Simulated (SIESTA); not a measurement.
A run of SIESTA 5.4.2 is set up as follows.

The input run.py:

```python
from ase import Atoms
from ase.calculators.siesta import Siesta
from ase.units import Ry, GPa

atoms = Atoms(
    ['Hg', 'S'],
    cell=[
        [0.0, 2.92585, 2.92585],
        [2.92585, 0.0, 2.92585],
        [2.92585, 2.92585, 0.0],
    ],
    scaled_positions=[
        [0.0, 0.0, 0.0],
        [0.75, 0.75, 0.75],
    ],
    pbc=True,
)

fdf = {
    'SCFMustConverge': False,
    'OccupationFunction': 'FD',
    'ElectronicTemperature': '0.05 eV',
    'MaxSCFIterations': '120',
    'SCF.Mixer.Method': 'Pulay',
    'SCF.Mixer.Weight': '0.25',
    'SCF.Mixer.History': '8',
    'SCF.DM.Tolerance': '5.0e-05',
    'SCF.H.Tolerance': '1.0e-03 eV',
    'WriteForces': 'true',
    'Charge.Mulliken': 'end',
    'BandLinesScale': 'ReciprocalLatticeVectors',
    'BandLines': ['  1    0.000000   0.000000   0.000000  \\Gamma', ' 12    0.500000   0.000000   0.500000  X', '  6    0.500000   0.250000   0.750000  W', '  4    0.375000   0.375000   0.750000  K', ' 13    0.000000   0.000000   0.000000  \\Gamma', ' 11    0.500000   0.500000   0.500000  L', '  8    0.625000   0.250000   0.625000  U', '  4    0.500000   0.250000   0.750000  W', '  9    0.500000   0.500000   0.500000  L', '  8    0.375000   0.375000   0.750000  K', '  1    0.625000   0.250000   0.625000  U', '  4    0.500000   0.000000   0.500000  X'],
    'PAO.Basis': ['Hg.1 5', 'n=5 0 2', '  2.588 0.000', 'n=6 0 2', '  5.681 0.000', 'n=5 1 2', '  3.064 0.000', 'n=6 1 1', '  5.681', 'n=5 2 2', '  4.967 0.000'],
}
calc = Siesta(
    label="HgS",
    command="siesta < PREFIX.fdf > PREFIX.out",
    pseudo_path="pseudos",
    pseudo_qualifier="",
    xc=('GGA', 'AM05'),
    basis_set="DZP",
    mesh_cutoff=800 * Ry,
    energy_shift=0.003 * Ry,
    kpts=[8, 8, 8],
    spin="non-polarized",
    fdf_arguments=fdf,
)
atoms.calc = calc

print(f"energy = {atoms.get_potential_energy():.6f} eV")
free = atoms.get_potential_energy(force_consistent=True)
print(f"free energy = {free:.6f} eV")
print("forces (eV/A):")
print(atoms.get_forces(apply_constraint=False).round(6))
print("stress (GPa, Voigt order, tension positive):", (atoms.get_stress() / GPa).round(4))
```

Potentials or basis: PseudoDojo 0.4 standard (PBEsol files), DZP (energy shift 0.003 Ry; two zetas on semicore shells).

Command:

```bash
$ python run.py
```

Task: What does it give for the band gap on the k mesh?

Result: None (metal or under the smearing width).

Task: What does it give for the pressure?

Result: 2.2 GPa.

Levels at the corners of the path, in eV from the Fermi level:
| point | band 9 | band 10 | band 11 | band 12 | band 13 | band 14 | band 15 | band 16 | band 17 | band 18 |
| --- | --- | --- | --- | --- | --- | --- | --- | --- | --- | --- |
| Γ | -6.62 | -6.62 | -0.23 | -0.06 | -0.06 | -0.06 | 6.12 | 6.12 | 6.12 | 11.95 |
| X | -6.46 | -6.12 | -4.85 | -2.38 | -2.38 | 3.58 | 3.94 | 9.33 | 10.74 | 10.74 |
| W | -6.68 | -5.81 | -5.08 | -2.86 | -2.43 | 4.24 | 6.11 | 7.44 | 8.64 | 10.91 |
| K | -6.54 | -5.91 | -5.07 | -2.95 | -1.94 | 3.71 | 5.38 | 9.09 | 9.10 | 10.07 |
| Γ | -6.62 | -6.62 | -0.23 | -0.06 | -0.06 | -0.06 | 6.12 | 6.12 | 6.12 | 11.95 |
| L | -6.55 | -6.16 | -5.51 | -1.03 | -1.03 | 1.97 | 7.01 | 7.01 | 8.00 | 13.05 |
| U | -6.54 | -5.91 | -5.07 | -2.95 | -1.94 | 3.71 | 5.38 | 9.09 | 9.10 | 10.07 |
| W | -6.68 | -5.81 | -5.08 | -2.86 | -2.43 | 4.24 | 6.11 | 7.44 | 8.64 | 10.91 |
| L | -6.55 | -6.16 | -5.51 | -1.03 | -1.03 | 1.97 | 7.01 | 7.01 | 8.00 | 13.05 |
| K | -6.54 | -5.91 | -5.07 | -2.95 | -1.94 | 3.71 | 5.38 | 9.09 | 9.10 | 10.07 |
| U | -6.54 | -5.91 | -5.07 | -2.95 | -1.94 | 3.71 | 5.38 | 9.09 | 9.10 | 10.07 |
| X | -6.46 | -6.12 | -4.85 | -2.38 | -2.38 | 3.58 | 3.94 | 9.33 | 10.74 | 10.74 |

Caveat: short orbitals over semicore shells can move pressures by several GPa; the valence orbitals were made in a potential fitted to the semicore shell under them, which widens gaps by tenths of an eV or more; the potentials were made for another functional, which shifts forces and pressure; spin-orbit coupling is left out, which moves the levels of the heavy elements; the basis of atomic orbitals isn't converged, which shifts pressures, moduli and gaps.

The AM05 band structure behind this (2 atoms in its input) took 23 s of wall time on one thread of Arm Neoverse V1. The host was shared with other jobs, which can slow a run.
